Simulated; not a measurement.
**Be$_{4}$FeGe: do energies and stresses tell the same story?**

These are results of an electronic-structure code, DFT PBE, scalar-relativistic, plane waves, PAW, not measurements.

Cutoff 420 eV; k points 10×10×10 on the computed 6-atom cell (Γ-centred); Gaussian smearing, width 0.10 eV; no spin polarisation.

Relaxed cell: F-43m, a = 5.978 Å, b = 5.978 Å, c = 5.978 Å, α = 90.00°, β = 90.00°, γ = 90.00°, 6 atoms in the primitive cell. Whether it is the stable form of this composition wasn't checked.

Energies at zero smearing and pressures from the stress tensor, at volumes with shape and atoms relaxed:
```
V (Å³/atom) E − E(first) (meV/atom) P (GPa)
      7.833                     0.00    25.04
      8.100                   -34.93    17.11
      8.367                   -57.62    10.40
      8.634                   -70.00     4.73
      8.901                   -73.66     0.00
      9.169                   -70.11    -3.94
      9.436                   -60.57    -7.36
      9.792                   -39.54   -11.33
```

Check P = −dE/dV between neighbouring volumes, and get the bulk modulus from the pressures alone.

With 1 eV/Å³ = 160.2 GPa:
| middle V (Å³/atom) | −ΔE/ΔV (GPa) | mean P (GPa) |
| --- | --- | --- |
| 7.967 | 20.955 | 21.074 |
| 8.234 | 13.616 | 13.755 |
| 8.501 | 7.426 | 7.568 |
| 8.768 | 2.193 | 2.368 |
| 9.035 | -2.129 | -1.972 |
| 9.302 | -5.720 | -5.653 |
| 9.614 | -9.466 | -9.347 |

The two differ by 0.17 GPa at most. The mean of two end pressures misses the average over a step by about ΔV² P″/12, up to 0.10 GPa here; with that taken off 0.11 GPa remains. The stress is the derivative of the free energy, not of the energy at zero smearing, and with free energies 0.04 GPa remains. Around V = 8.901 Å³/atom, the two neighbours give B = −V ΔP/ΔV = 8.901 × 8.68 / 0.534 = 144.6 GPa, against B0 = 145.9 GPa from the Birch–Murnaghan fit of the energies.

A ferromagnetic start lost its moments in a first run, so spin was left out; other magnetic orders weren't tried.

Cost: 9 runs of about 7.1 core-minutes in all, on Arm Neoverse N1 (shared hosts).